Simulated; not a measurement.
A plane-wave DFT run (scalar-relativistic PAW potentials unless the input names others): input and command.

```yaml
crystal:
  lattice:
    - [2.923765771, 0.0, 0.0]
    - [-1.4618828855, 2.5575032257, 0.0]
    - [0.0, 0.0, 4.6506340139]
  atoms:
    - { symbol: Ti, position: [0.3333333333, 0.6666666667, 0.25] }
    - { symbol: Ti, position: [0.6666666667, 0.3333333333, 0.75] }
basis:
  ecutwfc: 420
kpoints:
  mp_grid: { grid: [24, 23, 15] }
hamiltonian:
  xc: pbe
scf:
  occupations: { method: gaussian, width: 0.15 }
  max_iter: 60
output:
  forces: true
  eigenvalues: true
  stress: true
```

```bash
dft run input.yaml --threads 1 --pin off --max-ram 2560MiB --backend cpu --events-out ev --progress --plain --runs-dir out
```

Abridged log:
```
Warning: crystal.symmetry: narrowed to the stabiliser of the k-point mesh — unitary ops 8 → 4; excluded 4 operations that carry a point of the 24×23×15 mesh (shift [0, 0, 0]) off the mesh (the run samples exactly the mesh kpoints.mp_grid names, as under crystal.symmetry.detect: false, and its converged state has the mesh's symmetry, not the crystal's; ε∞, the Born charges and the force constants of a linear response (`dielectric:` by the response, `phonons.method: dfpt`) are averaged over those of the crystal's operations that the state keeps within a tolerance, where `mesh_tensors`, `unaverag ...
Basis set: ecut = 420 eV, 687 PW (Γ), exchange–correlation on 40×40×64 points (8 copies of the dense FFT grid, shifted against one another)
Bands: 16, of which v1, the nominal top of the filled ones, is band 12 counted from 1 (11 counted from 0)
Symmetry: 4 space group operations
k-points: 2216 of 8280
SCF iter   1: F=—  HF=-4999.345121 eV  |F-HF|=—  |Δ(HF+E_count)|=         —  Δρ=4.82e-3  dr2=3.83e-3  ethr=1.77e-3  ⟨swp⟩=3.3  Hψ=136954  notcnv=0
SCF iter   2: F=—  HF=-4999.344296 eV  |F-HF|=—  |Δ(HF+E_count)|=   8.25e-4  Δρ=2.44e-3  dr2=1.06e-3  ethr=1.60e-5  ⟨swp⟩=1.0  Hψ=53208  notcnv=0
SCF iter   3: F=—  HF=-4999.344444 eV  |F-HF|=—  |Δ(HF+E_count)|=   1.48e-4  Δρ=3.02e-4  dr2=1.28e-5  ethr=4.41e-6  ⟨swp⟩=2.5  Hψ=53565  notcnv=0
SCF iter   4: F=—  HF=-4999.344459 eV  |F-HF|=—  |Δ(HF+E_count)|=   1.49e-5  Δρ=8.18e-5  dr2=1.97e-6  ethr=5.33e-8  ⟨swp⟩=2.2  Hψ=59659  notcnv=0
SCF iter   5: F=-4999.344458 eV  HF=-4999.344458 eV  |F-HF|=1.45e-9  |Δ(HF+E_count)|=   6.06e-7  Δρ=1.01e-5  dr2=2.17e-8  ethr=8.21e-9  ⟨swp⟩=2.1  Hψ=55066  notcnv=0
SCF iter   6: F=-4999.344458 eV  HF=-4999.344458 eV  |F-HF|=4.82e-11  |Δ(HF+E_count)|=   7.11e-9  Δρ=8.74e-7  dr2=1.66e-10  ethr=9.03e-11  ⟨swp⟩=2.1  Hψ=108539  notcnv=0
SCF 1 converged in 6 iterations: F = -4999.344458 eV  dr2 = 1.66e-10
SCF converged after 6 iterations
Free energy (F): -4999.344458 eV
Harris-Foulkes:  -4999.344458 eV  (|F-HF|=4.82e-11)
Internal energy: -4999.321099 eV  (E = F + TS)
E sigma→0 (E₀):  -4999.332778 eV
Entropy (-TS):   -0.023360 eV (-11.680 meV/atom)
Fermi energy:    13.364833 eV
--- Forces (eV/Å), atoms counted from 1 ---
  atom   1  Ti    -0.00002152     0.02769838     0.00000000
  atom   2  Ti     0.00002152    -0.02769838     0.00000000
--- Stress (GPa, compression-positive) ---
        0.715236       0.000243       0.000000
        0.000243      -0.583578       0.000000
        0.000000       0.000000       0.035378
  P = ⅓ Tr σ = 0.0557 GPa (0.557 kbar)
```

One setting here is unusual or wrong in general: a mesh that breaks the symmetry (kpoints.mp_grid.grid: [24, 24, 14] → [24, 23, 15]). For this cell it did little harm to the result: the run converged in 6 SCF iterations (reference: 6) with an energy at zero smearing 0.01 meV/atom above the reference's, pressure 0.06 GPa, largest force 0.028 eV/Å, no gap on the mesh. The program drops the symmetry operations that the mesh breaks, which leaves more k-points to solve, 2216 here. A reference run from the same start on usual settings converged with pressure 0.06 GPa, largest force 0.028 eV/Å, no gap on the mesh.

Time: 56 s on 1 thread of Arm Neoverse V1, with other jobs on the host, peak memory 1.2 GiB.